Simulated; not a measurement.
## Defects on Se sites of ZnSe

Host: ZnSe (zinc blende type, F-43m), a cell from the COD. Each run holds one defect in a supercell and relaxes the ions at the host's lattice; DFT with the program (plane waves and PAW, scalar-relativistic, PBE). Charged cells have a uniform background.

(1) Which defects push their neighbours away, and which pull them in?

Results:

(1) 

| defect | cell charge | atoms in the cell | neighbours in the host (Å) | after relaxing (Å) | change (%) | gap on the mesh (eV) |
| --- | --- | --- | --- | --- | --- | --- |
| O for Se | 0 | 54 | 4 Zn at 2.45 | 2.10 | -14.4 | 0.8 |
| As for Se | -1 | 54 | 4 Zn at 2.45 | 2.36 | -3.9 | 1.0 |
| Br for Se | 0 | 54 | 4 Zn at 2.45 | 2.63 | +7.2 | none |
| Br for Se | +1 | 54 | 4 Zn at 2.45 | 2.68 | +9.2 | 1.3 |
| I for Se | +1 | 54 | 4 Zn at 2.45 | 2.76 | +12.3 | 1.3 |

The neighbours move outwards for Br for Se (0), Br for Se (+1) and I for Se (+1). They move inwards for O for Se and As for Se (-1). The widest shell is that of I for Se (+1) (+12.3 %), the tightest that of O for Se (-14.4 %). Over the substituted atoms the rank correlation of the mean distance with the covalent radius of the new atom is 0.97; the charge of the cells differs too. For Br for Se the cell charge alone (+0 or +1) moves the mean distance from 2.63 to 2.68 Å.

The perfect cells hold 54 atoms, so the defects feel their images. No gap above 0.1 eV remains in the cell of Br for Se (0), so the state there may be spread over the cell or only partly filled; the count of electrons, a small gap of the host in PBE or the small cell can cause that. The atoms started on their sites, so minima off the site may be missed. Runs in which the defect rebuilt its surroundings (a neighbour moved by more than 0.75 Å, or the shell split) are left out, so the table shows the tamer cases.

Cost: 5 timed runs behind this (inputs of 54 atoms) took 2 to 11 min of wall time each (median 3.4 min), on 4 threads of various Arm Neoverse and Intel Xeon processors. Launch command of the longest: `dft run input.yaml --threads 4 --pin off --max-ram 10240MiB --backend cpu --events-out ev --progress --plain --runs-dir out`. The machines were shared, so the times are rough. The program was a development build.
